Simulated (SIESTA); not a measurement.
Runs of SIESTA 5.4.2 on ZnCu2SnSe4. Symmetry: I-4, No. 82, tetragonal system. The conventional cell has a = 5.771 Å, b = 5.771 Å, c = 11.480 Å, α = 90.00°, β = 90.00°, γ = 90.00°. Sn (site symmetry -4) has 4 Se at 2.62 Å as nearest neighbours. Se (site symmetry 1) has 2 Cu at 2.44 Å and 1 Zn at 2.49 Å and 1 Sn at 2.62 Å as nearest neighbours. Zn (site symmetry -4) has 4 Se at 2.49 Å as nearest neighbours. Cu (site symmetry -4) is surrounded by 4 Se at 2.44 Å. Around Cu (site symmetry -4) lie 4 Se at 2.44 Å. The cell comes from a database or a generator and needn't be the stable form of this composition.

| task | level | potentials or basis | cell | k mesh | gap on the mesh (eV) | pressure (GPa) | largest force (eV/Å) |
| --- | --- | --- | --- | --- | --- | --- | --- |
| single point | PBE | PseudoDojo 0.4 standard (PBE files), DZP (energy shift 0.003 Ry; two zetas on semicore shells) | atoms moved at random, drawn with an rms of 0.05 Å | 7 × 7 × 7 | none | 1.3 | 0.53 |
| single point | PBE | PseudoDojo 0.4 standard (PBE files), DZP (energy shift 0.003 Ry; two zetas on semicore shells) | as given | 7 × 7 × 7 | none | 1.3 | 0.21 |
| band structure | PBE | PseudoDojo 0.4 standard (PBE files), DZP (energy shift 0.003 Ry; two zetas on semicore shells) | as given | 7 × 7 × 7 | none | 1.3 | 0.21 |
| band structure | LDA | PseudoDojo 0.4 standard (LDA files), DZP (energy shift 0.003 Ry; two zetas on semicore shells) | as given | 7 × 7 × 7 | none | -4.0 | (a) |

Alike in all rows: no spin polarisation; smearing fermi-dirac 0.05 eV; grid cutoff 800 Ry; energy shift 0.003 Ry.

Question: Fill in the values left out.

Answer: (a) 0.27.

Caveats: short orbitals over semicore shells can move pressures by several GPa; the valence orbitals were made in a potential fitted to the semicore shell under them, which widens gaps by tenths of an eV or more; the basis of atomic orbitals isn't converged, which shifts pressures, moduli and gaps; the run has no spin polarisation; spin-orbit coupling is left out, which moves the levels of the heavy elements (some runs).

A k mesh can miss the band edges, and the runs leave out spin-orbit coupling on Se, Sn.

A gap of «none» marks a metal or a gap under the smearing width.

Wall-clock times with 8 atoms in the input: LDA band structure, 4.3 min on one thread of Arm Neoverse V1; PBE band structure, 5.6 min on one thread of AMD EPYC 7R43 (Zen 3); PBE single point (2 runs), 6 to 6.3 min each on one thread of AMD EPYC 7R43 (Zen 3). Launch command of the longest: `siesta < ZnCu2SnSe4.fdf > ZnCu2SnSe4.out 2>&1`. Each time covers all that its run computed. The hosts were shared, so the times are rough.
